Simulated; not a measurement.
# NbIr: a trial structure relaxed, part 2 of 2

Where does NbIr go from the start given, structure reported for this formula (P4/mmm, No. 123)?

DFT PBE, scalar-relativistic, plane waves, PAW. Earlier steps stand in the parts before.

### 4 Full relaxation

input.yaml reads:

```yaml
crystal:
  lattice:
    - [2.8694409958, 0.0, 0.0]
    - [0.0, 2.8694409958, 0.0]
    - [0.0, 0.0, 3.9112270339]
  atoms:
    - { symbol: Nb, position: [0.5, 0.5, 0.5] }
    - { symbol: Ir, position: [0.0, 0.0, 0.0] }
basis:
  ecutwfc: 420
kpoints:
  mp_grid: { grid: [20, 20, 14] }
hamiltonian:
  xc: pbe
scf:
  occupations: { method: gaussian, width: 0.1 }
output:
  forces: true
  stress: true
  eigenvalues: true
relax:
  adjacent_minimum: "off"
  f_tol: 0.01
  max_steps: 80
  cell: { stress_tol: 0.05 }
```

Command:

```sh
> dft run input.yaml --threads 1 --pin off --max-ram 2560MiB --backend cpu --events-out ev --progress --plain --runs-dir out
```

What it wrote:

```text
Warning: RAYON_NUM_THREADS=1 ignored (pool sized by the plan → 1); use --threads N
Engine: dft, x86_64-unknown-linux-gnu
Pseudopotentials: kind: paw
Pseudopotential: Nb, paw, valence charge 13, recommended cutoff 420 eV (normal), Nb.paw
Pseudopotential: Ir, paw, valence charge 17, recommended cutoff 420 eV (normal), Ir.paw
Functional definition: PBE
  parameter kappa = 0.804
  parameter beta = 0.06672455060314922
  exchange = pbe_x(kappa = kappa, mu = beta*pi^2/3)
  correlation = pbe_c(beta = beta)
Crystal: 2 atoms, lattice volume = 32.204 Å³
Basis set: ecut = 420 eV, 633 PW (Γ), exchange–correlation on 40×40×54 points (8 copies of the dense FFT grid, shifted against one another)
Bands: 19, of which v1, the nominal top of the filled ones, is band 15 counted from 1 (14 counted from 0)
Symmetry: 16 space group operations
Space group: P4/mmm (ITA 123), of the structure as read, at distance tolerance 3.2e-5 Å
k-points: 528 of 5600
Non-local potential: Nb, projectors of the file, l = 0: 3, l = 1: 2, l = 2: 2, l = 3: 1
Non-local potential: Ir, projectors of the file, l = 0: 3, l = 1: 2, l = 2: 2, l = 3: 1
PAW form: soft (Blöchl's): semilocal exchange-correlation on the pseudo side does not see the compensation charge
PAW one-centre angular grid: Nb, 590 points (default); XC on 64 Gauss nodes
PAW one-centre angular grid: Ir, 590 points (default); XC on 64 Gauss nodes
Initial density: superposition of atomic densities (neutral atoms: chi_scale 0, normalization atom), corrected by the library's trained network
Initial wavefunctions: pseudopotential atomic-orbital guess
Functional: x = pbe(κ = 0.804, μ = 0.2195149727645171), c = pbe(β = 0.06672455060314922)
SCF iter   1: F=—  HF=-16488.668015 eV  |F-HF|=—  |Δ(HF+E_count)|=         —  Δρ=5.47e-3  dr2=9.88e-3  ethr=1.77e-3  ⟨swp⟩=4.2  Hψ=39783  notcnv=0
preconditioner: auto → none  [metal: Δε(μ)=0.007 eV  Ē_g=5.524 eV  σ=0.100 eV  W_gap=0.04  n_scr=6 (ndim 8)  ℏωp=24.5 eV  f_vac=0.000  D(μ)=1.64/eV (n_scr^D=14)  sad-step TF]
SCF iter   2: F=—  HF=-16488.668397 eV  |F-HF|=—  |Δ(HF+E_count)|=   3.82e-4  Δρ=3.08e-3  dr2=3.18e-3  ethr=3.29e-5  ⟨swp⟩=2.1  Hψ=16077  notcnv=0
SCF iter   3: F=—  HF=-16488.668024 eV  |F-HF|=—  |Δ(HF+E_count)|=   3.73e-4  Δρ=2.84e-4  dr2=3.94e-5  ethr=1.06e-5  ⟨swp⟩=2.0  Hψ=12823  notcnv=0
SCF iter   4: F=—  HF=-16488.667990 eV  |F-HF|=—  |Δ(HF+E_count)|=   3.48e-5  Δρ=7.13e-5  dr2=2.30e-6  ethr=1.31e-7  ⟨swp⟩=2.2  Hψ=13352  notcnv=0
iter 5 did not close the SCF: its close was put off for the readings that it lacked (scf_convergence_deferred on its scf_iter line)
SCF iter   5: F=-16488.667989 eV  HF=-16488.667989 eV  |F-HF|=1.57e-8  |Δ(HF+E_count)|=   6.33e-7  Δρ=2.02e-5  dr2=5.27e-8  ethr=7.66e-9  ⟨swp⟩=2.0  Hψ=13869  notcnv=0
SCF iter   6: F=-16488.667989 eV  HF=-16488.667989 eV  |F-HF|=3.13e-10  |Δ(HF+E_count)|=   3.96e-8  Δρ=2.20e-6  dr2=9.91e-10  ethr=1.76e-10  ⟨swp⟩=2.5  Hψ=33093  notcnv=0
SCF 1 converged in 6 iterations: F = -16488.667989 eV  dr2 = 9.91e-10
relax step   1: F+E_penalty+E_count = -16488.66798899 eV  Δ(F+E_penalty+E_count) = +0.000e0 eV  max|allowed force component| = 1.489e-29 eV/Å  Δτ_max = 0.0000 Å  P = -0.812 GPa  Ω = 32.204 Å³  (6 SCF iters, dr2 threshold 1.00e-7 eV, accepted)
Crystal: 2 atoms, lattice volume = 31.857 Å³
Initial density: handed on by an earlier stage of this run
Initial wavefunctions: those handed on with the density
iter 1 solved again at ethr=6.41e-7 eV; its pass at ethr=3.10e-3 eV (dr2=1.92e-4 eV) is discarded
SCF iter   1: F=—  HF=-16488.666259 eV  |F-HF|=—  |Δ(HF+E_count)|=         —  Δρ=1.14e-3  dr2=1.88e-4  ethr=6.41e-7  ⟨swp⟩=2.1  Hψ=60269  notcnv=0
preconditioner: auto → none  [metal: Δε(μ)=0.002 eV  Ē_g=5.600 eV  σ=0.100 eV  W_gap=0.01  n_scr=6 (ndim 8)  ℏωp=24.6 eV  f_vac=0.000  D(μ)=1.67/eV (n_scr^D=14)]
SCF iter   2: F=—  HF=-16488.666225 eV  |F-HF|=—  |Δ(HF+E_count)|=   3.43e-5  Δρ=5.08e-4  dr2=3.45e-5  ethr=6.26e-7  ⟨swp⟩=2.3  Hψ=14508  notcnv=0
SCF iter   3: F=—  HF=-16488.666232 eV  |F-HF|=—  |Δ(HF+E_count)|=   7.52e-6  Δρ=1.01e-4  dr2=1.99e-6  ethr=1.15e-7  ⟨swp⟩=1.0  Hψ=10032  notcnv=0
iter 4 did not close the SCF: its close was put off for the readings that it lacked (scf_convergence_deferred on its scf_iter line)
SCF iter   4: F=-16488.666233 eV  HF=-16488.666233 eV  |F-HF|=3.62e-9  |Δ(HF+E_count)|=   2.67e-7  Δρ=1.14e-5  dr2=2.28e-8  ethr=6.62e-9  ⟨swp⟩=2.3  Hψ=14251  notcnv=0
iter 5 did not close the SCF: its close was put off for the readings that it lacked (scf_convergence_deferred on its scf_iter line)
SCF iter   5: F=-16488.666233 eV  HF=-16488.666233 eV  |F-HF|=2.87e-10  |Δ(HF+E_count)|=   2.88e-9  Δρ=2.98e-6  dr2=9.54e-10  ethr=7.59e-11  ⟨swp⟩=2.1  Hψ=14538  notcnv=0
SCF iter   6: F=-16488.666233 eV  HF=-16488.666233 eV  |F-HF|=2.55e-11  |Δ(HF+E_count)|=  4.37e-10  Δρ=3.41e-7  dr2=3.92e-11  ethr=3.18e-12  ⟨swp⟩=1.0  Hψ=29860  notcnv=0
the search or the solves at the SCF's close seem to have found levels that the self-consistency loop had missed (the run counts 1). By its estimate they hold under 1e-12 electrons; where the run keeps them, the occupations were computed again with them
SCF 2 converged in 6 iterations: F = -16488.666233 eV  dr2 = 3.92e-11
relax step   2: F+E_penalty+E_count = -16488.66623257 eV  Δ(F+E_penalty+E_count) = +1.756e-3 eV  max|allowed force component| = 1.854e-28 eV/Å  Δτ_max = 0.0000 Å  P = +2.219 GPa  Ω = 31.857 Å³  energy of the carried Pulay correction = +1.131e-4 eV  (6 SCF iters, dr2 threshold 2.00e-7 eV, rejected (line search))
Crystal: 2 atoms, lattice volume = 32.146 Å³
iter 1 solved again at ethr=4.53e-7 eV; its pass at ethr=3.10e-3 eV (dr2=1.36e-4 eV) is discarded
SCF iter   1: F=—  HF=-16488.668759 eV  |F-HF|=—  |Δ(HF+E_count)|=         —  Δρ=8.05e-4  dr2=1.71e-4  ethr=4.53e-7  ⟨swp⟩=2.9  Hψ=56141  notcnv=0
preconditioner: auto → none  [metal: Δε(μ)=0.009 eV  Ē_g=5.538 eV  σ=0.100 eV  W_gap=0.05  n_scr=6 (ndim 8)  ℏωp=24.5 eV  f_vac=0.000  D(μ)=1.67/eV (n_scr^D=14)]
SCF iter   2: F=—  HF=-16488.668748 eV  |F-HF|=—  |Δ(HF+E_count)|=   1.08e-5  Δρ=3.14e-4  dr2=1.61e-5  ethr=4.53e-7  ⟨swp⟩=2.1  Hψ=12786  notcnv=0
SCF iter   3: F=—  HF=-16488.668721 eV  |F-HF|=—  |Δ(HF+E_count)|=   2.73e-5  Δρ=6.15e-5  dr2=4.95e-7  ethr=5.37e-8  ⟨swp⟩=1.4  Hψ=11100  notcnv=0
SCF iter   4: F=—  HF=-16488.668718 eV  |F-HF|=—  |Δ(HF+E_count)|=   2.87e-6  Δρ=1.26e-5  dr2=3.48e-8  ethr=1.65e-9  ⟨swp⟩=2.1  Hψ=15043  notcnv=0
SCF iter   5: F=—  HF=-16488.668718 eV  |F-HF|=—  |Δ(HF+E_count)|=   2.65e-9  Δρ=1.72e-6  dr2=8.06e-10  ethr=1.16e-10  ⟨swp⟩=2.3  Hψ=15490  notcnv=0
SCF iter   6: F=-16488.668718 eV  HF=-16488.668718 eV  |F-HF|=1.82e-11  |Δ(HF+E_count)|=  7.28e-12  Δρ=2.35e-7  dr2=9.82e-12  ethr=1.00e-12  ⟨swp⟩=4.2  Hψ=46771  notcnv=0
SCF 3 converged in 6 iterations: F = -16488.668718 eV  dr2 = 9.82e-12
relax step   3: F+E_penalty+E_count = -16488.66871820 eV  Δ(F+E_penalty+E_count) = -7.292e-4 eV  max|allowed force component| = 1.183e-29 eV/Å  Δτ_max = 0.0000 Å  P = -0.247 GPa  Ω = 32.146 Å³  energy of the carried Pulay correction = +1.937e-5 eV  (6 SCF iters, accepted)
Crystal: 2 atoms, lattice volume = 32.100 Å³
iter 1 solved again at ethr=2.27e-7 eV; its pass at ethr=3.10e-3 eV (dr2=6.80e-5 eV) is discarded
SCF iter   1: F=—  HF=-16488.668815 eV  |F-HF|=—  |Δ(HF+E_count)|=         —  Δρ=3.07e-4  dr2=6.58e-5  ethr=2.27e-7  ⟨swp⟩=2.2  Hψ=50024  notcnv=0
preconditioner: auto → none  [metal: Δε(μ)=0.002 eV  Ē_g=5.544 eV  σ=0.100 eV  W_gap=0.01  n_scr=6 (ndim 8)  ℏωp=24.5 eV  f_vac=0.000  D(μ)=1.66/eV (n_scr^D=14)]
SCF iter   2: F=—  HF=-16488.668778 eV  |F-HF|=—  |Δ(HF+E_count)|=   3.70e-5  Δρ=1.07e-4  dr2=6.53e-6  ethr=2.19e-7  ⟨swp⟩=1.1  Hψ=10085  notcnv=0
SCF iter   3: F=—  HF=-16488.668777 eV  |F-HF|=—  |Δ(HF+E_count)|=   9.79e-7  Δρ=2.38e-5  dr2=3.35e-7  ethr=2.18e-8  ⟨swp⟩=1.1  Hψ=10097  notcnv=0
iter 4 did not close the SCF: its close was put off for the readings that it lacked (scf_convergence_deferred on its scf_iter line)
SCF iter   4: F=-16488.668777 eV  HF=-16488.668777 eV  |F-HF|=3.37e-9  |Δ(HF+E_count)|=   4.90e-8  Δρ=4.92e-6  dr2=6.98e-9  ethr=1.12e-9  ⟨swp⟩=2.1  Hψ=12450  notcnv=0
iter 5 did not close the SCF: its close was put off for the readings that it lacked (scf_convergence_deferred on its scf_iter line)
SCF iter   5: F=-16488.668777 eV  HF=-16488.668777 eV  |F-HF|=4.07e-10  |Δ(HF+E_count)|=   1.18e-9  Δρ=1.43e-6  dr2=6.49e-10  ethr=2.33e-11  ⟨swp⟩=2.0  Hψ=16524  notcnv=0
SCF iter   6: F=-16488.668777 eV  HF=-16488.668777 eV  |F-HF|=1.09e-11  |Δ(HF+E_count)|=  7.28e-12  Δρ=2.16e-7  dr2=1.42e-11  ethr=2.16e-12  ⟨swp⟩=1.0  Hψ=23084  notcnv=0
SCF 4 converged in 6 iterations: F = -16488.668777 eV  dr2 = 1.42e-11
relax step   4: F+E_penalty+E_count = -16488.66877730 eV  Δ(F+E_penalty+E_count) = -5.910e-5 eV  max|allowed force component| = 1.932e-28 eV/Å  Δτ_max = 0.0000 Å  P = +0.096 GPa  Ω = 32.100 Å³  energy of the carried Pulay correction = +3.386e-5 eV  (6 SCF iters, dr2 threshold 2.00e-7 eV, accepted)
Crystal: 2 atoms, lattice volume = 32.112 Å³
iter 1 solved again at ethr=8.54e-9 eV; its pass at ethr=3.10e-3 eV (dr2=2.56e-6 eV) is discarded
SCF iter   1: F=—  HF=-16488.668808 eV  |F-HF|=—  |Δ(HF+E_count)|=         —  Δρ=6.19e-5  dr2=2.63e-6  ethr=8.54e-9  ⟨swp⟩=2.0  Hψ=49949  notcnv=0
preconditioner: auto → none  [metal: Δε(μ)=0.009 eV  Ē_g=5.543 eV  σ=0.100 eV  W_gap=0.05  n_scr=6 (ndim 8)  ℏωp=24.5 eV  f_vac=0.000  D(μ)=1.66/eV (n_scr^D=14)]
SCF iter   2: F=—  HF=-16488.668778 eV  |F-HF|=—  |Δ(HF+E_count)|=   3.00e-5  Δρ=2.11e-5  dr2=2.55e-7  ethr=8.54e-9  ⟨swp⟩=1.1  Hψ=10093  notcnv=0
iter 3 did not close the SCF: its close was put off for the readings that it lacked (scf_convergence_deferred on its scf_iter line)
SCF iter   3: F=-16488.668777 eV  HF=-16488.668777 eV  |F-HF|=8.83e-9  |Δ(HF+E_count)|=   3.77e-8  Δρ=4.28e-6  dr2=1.04e-8  ethr=8.50e-10  ⟨swp⟩=1.1  Hψ=10105  notcnv=0
iter 4 did not close the SCF: its close was put off for the readings that it lacked (scf_convergence_deferred on its scf_iter line)
SCF iter   4: F=-16488.668777 eV  HF=-16488.668777 eV  |F-HF|=6.55e-11  |Δ(HF+E_count)|=   1.46e-9  Δρ=8.38e-7  dr2=1.72e-10  ethr=3.48e-11  ⟨swp⟩=2.0  Hψ=11906  notcnv=0
iter 5 did not close the SCF: its close was put off for the readings that it lacked (scf_convergence_deferred on its scf_iter line)
SCF iter   5: F=-16488.668777 eV  HF=-16488.668777 eV  |F-HF|=3.64e-12  |Δ(HF+E_count)|=  2.91e-11  Δρ=2.39e-7  dr2=1.74e-11  ethr=1.00e-12  ⟨swp⟩=2.1  Hψ=15296  notcnv=0
SCF iter   6: F=-16488.668777 eV  HF=-16488.668777 eV  |F-HF|=7.28e-12  |Δ(HF+E_count)|=  1.09e-11  Δρ=3.65e-8  dr2=3.50e-13  ethr=1.00e-12  ⟨swp⟩=1.0  Hψ=22176  notcnv=0
SCF 5 converged in 6 iterations: F = -16488.668777 eV  dr2 = 3.50e-13
relax step   5: F+E_penalty+E_count = -16488.66877746 eV  Δ(F+E_penalty+E_count) = -1.651e-7 eV  max|allowed force component| = 2.574e-29 eV/Å  Δτ_max = 0.0000 Å  P = -0.001 GPa  Ω = 32.112 Å³  energy of the carried Pulay correction = +2.990e-5 eV  (6 SCF iters, dr2 threshold 2.89e-8 eV, accepted)
Initial wavefunctions: pseudopotential atomic-orbital guess (no wavefunctions were taken with the density)
iter 1 solved again at ethr=1.81e-8 eV; its pass at ethr=3.10e-3 eV (dr2=5.44e-6 eV) is discarded
SCF iter   1: F=—  HF=-16488.668777 eV  |F-HF|=—  |Δ(HF+E_count)|=         —  Δρ=1.27e-5  dr2=7.47e-9  ethr=1.81e-8  ⟨swp⟩=3.1  Hψ=68615  notcnv=0
preconditioner: auto → none  [metal: Δε(μ)=0.009 eV  Ē_g=5.542 eV  σ=0.100 eV  W_gap=0.05  n_scr=6 (ndim 8)  ℏωp=24.5 eV  f_vac=0.000  D(μ)=1.66/eV (n_scr^D=14)]
SCF iter   2: F=—  HF=-16488.668745 eV  |F-HF|=—  |Δ(HF+E_count)|=   3.24e-5  Δρ=5.96e-6  dr2=1.43e-9  ethr=2.49e-11  ⟨swp⟩=2.0  Hψ=17919  notcnv=0
iter 3 did not close the SCF: its close was put off for the readings that it lacked (scf_convergence_deferred on its scf_iter line)
SCF iter   3: F=-16488.668745 eV  HF=-16488.668745 eV  |F-HF|=3.64e-11  |Δ(HF+E_count)|=   1.42e-9  Δρ=6.84e-7  dr2=1.80e-11  ethr=4.76e-12  ⟨swp⟩=2.0  Hψ=16872  notcnv=0
iter 4 did not close the SCF: its close was put off for the readings that it lacked (scf_convergence_deferred on its scf_iter line)
SCF iter   4: F=-16488.668745 eV  HF=-16488.668745 eV  |F-HF|=3.64e-12  |Δ(HF+E_count)|=  4.00e-11  Δρ=1.03e-7  dr2=7.19e-13  ethr=1.00e-12  ⟨swp⟩=1.0  Hψ=10032  notcnv=0
iter 5 did not close the SCF: its close was put off for the readings that it lacked (scf_convergence_deferred on its scf_iter line)
SCF iter   5: F=-16488.668745 eV  HF=-16488.668745 eV  |F-HF|=1.09e-11  |Δ(HF+E_count)|=  3.64e-12  Δρ=1.19e-8  dr2=5.14e-14  ethr=1.00e-12  ⟨swp⟩=1.0  Hψ=10032  notcnv=0
iter 6 did not close the SCF: its close was put off for the readings that it lacked (scf_convergence_deferred on its scf_iter line)
SCF iter   6: F=-16488.668745 eV  HF=-16488.668745 eV  |F-HF|=0.00e0  |Δ(HF+E_count)|=  1.09e-11  Δρ=2.18e-9  dr2=5.07e-16  ethr=1.00e-12  ⟨swp⟩=1.0  Hψ=10032  notcnv=0
SCF iter   7: F=-16488.668745 eV  HF=-16488.668745 eV  |F-HF|=7.28e-12  |Δ(HF+E_count)|=  1.09e-11  Δρ=2.65e-10  dr2=1.97e-17  ethr=1.00e-12  ⟨swp⟩=2.0  Hψ=25797  notcnv=0
SCF 6 converged in 7 iterations: F = -16488.668745 eV  dr2 = 1.97e-17
relax step   6: F+E_penalty+E_count = -16488.66874451 eV  Δ(F+E_penalty+E_count) = +3.295e-5 eV  max|allowed force component| = 2.889e-29 eV/Å  Δτ_max = 0.0000 Å  P = +0.000 GPa  Ω = 32.112 Å³  stress off target by 1.01e-3 GPa  SCF on the basis re-selected at this cell (its energy is not comparable with the rows above)  (7 SCF iters)
basis re-selected at this cell: Δ(F+E_penalty+E_count) = +3.295e-5 eV, ΔP = +0.001 GPa vs the last step (what re-selecting the basis moved, of the pressure what is left beyond the Pulay correction that the steps carried, after the strain that the cell walked since its last selection, with what the two solves' SCF thresholds leave and, on support functions, any second-order correction that the steps lacked; it is no measure of the basis error at this ecutwfc). This SCF's stress stands 1.01e-3 GPa from its target on what of the cell is left free (relax.cell.stress_tol is 5.00e-2 GPa) and its largest allowed force component is 2.89e-29 eV/Å (relax.f_tol is 1.00e-2 eV/Å): within both
SCF converged after 7 iterations
Free energy (F): -16488.668745 eV
Harris-Foulkes:  -16488.668745 eV  (|F-HF|=7.28e-12)
Internal energy: -16488.660433 eV  (E = F + TS)
E sigma→0 (E₀):  -16488.664589 eV
Entropy (-TS):   -0.008312 eV (-4.156 meV/atom)
Fermi energy:    21.234547 eV
--- Per-component energies (eV) ---
  E_band       = -177.097443
  E_kinetic    = 1017.141877
  E_local      = -1895.202752  (includes V_loc(G=0)·N_el)
  E_nonlocal   = 191.405219
  E_hartree    = 681.227726
  E_xc         = -444.076696
  E_vxc        = -513.781409  (∫ρ·V_xc dr)
  E_paw        = -12296.423137  (= ΣΔE_a)
  E_vpaw       = -339.115902  (= ΣTr[D̂ρ^β])
  E_aug_tail   = 0.000072  (compensation charges beyond the density's cutoff)
  E_ewald      = -3742.732741
  E_smearing   = -0.008312  (= −TS)
  E_closure    = 0.000000  (closes the sum)
  Σ components = -16488.668745   (vs F -16488.668745, Δ=0.00e0)
--- Forces (eV/Å), atoms counted from 1 ---
  atom   1  Nb     0.00000000    -0.00000000     0.00000000
  atom   2  Ir    -0.00000000     0.00000000     0.00000000
  max |Σ_I F_I| component: 4.00e-29 eV/Å
--- Stress (GPa, compression-positive) ---
        0.000240      -0.000000       0.000000
       -0.000000       0.000240      -0.000000
        0.000000      -0.000000       0.001009
  P = ⅓ Tr σ = 0.0005 GPa (0.005 kbar)
--- Band table (eV; the first three rows and the last of 528) ---
  k-point 0: bands = ["-70.7100", "-33.6647", "-27.6167", "-27.4698", "-27.4698", "-9.7580", "-9.2508", "-9.2508", "12.8859", "15.5065", "15.9211", "19.0474", "19.0474", "20.3087", "20.9554", "22.6910", "24.9538", "25.5304", "25.5699"]
  k-point 1: bands = ["-70.7100", "-33.6650", "-27.6160", "-27.4698", "-27.4698", "-9.7626", "-9.2511", "-9.2511", "12.9588", "15.5513", "15.9499", "19.0792", "19.0792", "20.2429", "20.9657", "22.5906", "24.7378", "25.4172", "25.4172"]
  k-point 2: bands = ["-70.7100", "-33.6659", "-27.6143", "-27.4697", "-27.4697", "-9.7757", "-9.2521", "-9.2521", "13.1727", "15.6814", "16.0345", "19.1724", "19.1724", "20.0570", "20.9950", "22.2782", "24.2005", "25.0176", "25.0176"]
  k-point 527: bands = ["-70.6902", "-33.4624", "-27.6777", "-27.6777", "-27.5729", "-10.0386", "-10.0386", "-9.6236", "16.7317", "17.7209", "17.8738", "17.8738", "19.1590", "19.1590", "19.9716", "22.5998", "23.6733", "26.9857", "27.7480"]
--- Relaxed structure (5 steps of the walk, 4 accepted, 1 SCFs on fresh bases) ---
  F+E_penalty+E_count = -16488.66874451 eV   max|allowed force component| = 2.889e-29 eV/Å   (the final SCF, on the basis selected at the relaxed cell)
  cell:  # Å, volume = 32.1124 Å³
    - [2.8723329312354644, -4.3425209122477905e-35, 0.0]
    - [-4.3425209122477905e-35, 2.8723329312354644, 0.0]
    - [0.0, 0.0, 3.89227555245464]
  atoms:
    - { symbol: Nb, position: [0.5, 0.5, 0.5000000000000001] }
    - { symbol: Ir, position: [2.601339124466107e-37, 1.0487288438792493e-36, 0.0] }
```

Wall time 48 s (1 thread of Intel Xeon 6975P-C (Granite Rapids), shared host); peak memory 0.62 GiB.

The steps of the relaxation:

| step | E - E(step 1) (eV/cell) | largest force component (eV/Å) | pressure (GPa) | volume (Å³) |
| --- | --- | --- | --- | --- |
| 1 | 0.0000 | 0.0000 | -0.81 | 32.20 |
| 2 | 0.0018 | 0.0000 | 2.22 | 31.86 |
| 3 | -0.0007 | 0.0000 | -0.25 | 32.15 |
| 4 | -0.0008 | 0.0000 | 0.10 | 32.10 |
| 5 | -0.0008 | 0.0000 | 0.00 | 32.11 |
| 6 | -0.0008 | 0.0000 | 0.00 | 32.11 |

Step 1 is the start. Step 6 repeats the geometry before it on a plane-wave basis chosen anew for that cell, so its energy need not be comparable with the rows above. Step 2 was tried and not accepted.

|  | before | after | change |
| --- | --- | --- | --- |
| a (Å) | 2.869 | 2.872 | +0.1 % |
| b (Å) | 2.869 | 2.872 | +0.1 % |
| c (Å) | 3.911 | 3.892 | -0.5 % |
| volume (Å³/atom) | 16.10 | 16.06 | -0.3 % |
| shortest distance (Å) | 2.818 | 2.813 | -0.2 % |
| space group (0.01 Å) | P4/mmm | P4/mmm | same |

The run keeps the 16 symmetry operations of the start, so it could not have lowered the symmetry.

### 5 Changed: occupations.method methfessel_paxton, occupations.width 0.005, lower_state_search off

input.yaml reads:

```yaml
crystal:
  lattice:
    - [2.8723329312, 0.0, 0.0]
    - [0.0, 2.8723329312, 0.0]
    - [0.0, 0.0, 3.8922755525]
  atoms:
    - { symbol: Nb, position: [0.5, 0.5, 0.5] }
    - { symbol: Ir, position: [0.0, 0.0, 0.0] }
basis:
  ecutwfc: 420
kpoints:
  mp_grid: { grid: [20, 20, 14] }
hamiltonian:
  xc: pbe
scf:
  occupations: { method: methfessel_paxton, width: 0.005 }
  lower_state_search: "off"
output:
  forces: true
  eigenvalues: true
  stress: true
```

Command:

```sh
> dft run input.yaml --threads 1 --pin off --max-ram 2560MiB --backend cpu --events-out ev --progress --plain --runs-dir out
```

What it wrote, shortened:

```text
Warning: RAYON_NUM_THREADS=1 ignored (pool sized by the plan → 1); use --threads N
[...]
Pseudopotentials: kind: paw
Pseudopotential: Nb, paw, valence charge 13, recommended cutoff 420 eV (normal), Nb.paw
Pseudopotential: Ir, paw, valence charge 17, recommended cutoff 420 eV (normal), Ir.paw
Functional definition: PBE
[...]
Crystal: 2 atoms, lattice volume = 32.112 Å³
Basis set: ecut = 420 eV, 633 PW (Γ), exchange–correlation on 40×40×54 points (8 copies of the dense FFT grid, shifted against one another)
Bands: 19, of which v1, the nominal top of the filled ones, is band 15 counted from 1 (14 counted from 0)
Symmetry: 16 space group operations
Space group: P4/mmm (ITA 123), of the structure as read, at distance tolerance 3.2e-5 Å
k-points: 528 of 5600
[...]
SCF iter   1: F=—  HF=-16488.664330 eV  |F-HF|=—  |Δ(HF+E_count)|=         —  Δρ=5.53e-3  dr2=1.01e-2  ethr=1.77e-3  ⟨swp⟩=5.1  Hψ=41426  notcnv=0
[...]
SCF converged after 6 iterations
Stability not checked: this state was not tested for a lower state beside it, because cold or Methfessel-Paxton smearing, or corrected tetrahedra, fill the levels in a way that the test cannot read (fill_not_monotonic; see scf.lower_state_search)
Free energy (F): -16488.664418 eV
[...]
E sigma→0 (E₀):  -16488.664416 eV
Entropy (-TS):   -0.000006 eV (-0.003 meV/atom)
Fermi energy:    21.238586 eV
[...]
--- Forces (eV/Å), atoms counted from 1 ---
  atom   1  Nb     0.00000000    -0.00000000     0.00000000
  atom   2  Ir    -0.00000000    -0.00000000     0.00000000
[...]
--- Stress (GPa, compression-positive) ---
       -0.062233       0.000000       0.000000
        0.000000      -0.062233       0.000000
        0.000000       0.000000       0.100229
  P = ⅓ Tr σ = -0.0081 GPa (-0.081 kbar)
--- Band table (eV; the first three rows and the last of 528) ---
  k-point 0: bands = ["-70.7125", "-33.6649", "-27.6181", "-27.4724", "-27.4724", "-9.7592", "-9.2504", "-9.2504", "12.8857", "15.5060", "15.9205", "19.0466", "19.0466", "20.3088", "20.9535", "22.6902", "24.9538", "25.5308", "25.5693"]
[...]
```

It took 6.8 s on 1 thread of Intel Xeon 6975P-C (Granite Rapids), shared host; peak memory 0.58 GiB.

```csv
run,ending,energy change,pressure (GPa),gap (eV),force (eV/Å),cycles,time
step 4,converged,0,0.0,0.00,0.00,-,48 s
variant,converged,+0.1 meV/atom (σ→0),0.0,0.00,0.00,6,6.8 s
```

Changing the smearing and search for lower states leaves the energy as it was (+0.1 meV/atom).

### 6 Results

The summary covers parts 1 to 2. Changes of volume or cell count from the first structure of part 1.

Formation energies count from the elements, computed with the same settings in runs not shown here.

```
                          quantity                                                                      value
                              cell  a = 2.872 Å, b = 2.872 Å, c = 3.892 Å, α = 90.00°, β = 90.00°, γ = 90.00°
                       space group                                                           P4/mmm (No. 123)
                            volume                                                              16.06 Å³/atom
                   gap on the mesh                                                               none (metal)
formation energy from the elements                                                             -0.534 eV/atom
```

In words: The space group stayed P4/mmm, and from the first guess the volume went from 15.67 to 16.06 Å³/atom. With -0.53 eV/atom it lies under the elements, which doesn't yet make it stable against other compounds of them. Spin-orbit coupling is left out for Ir.
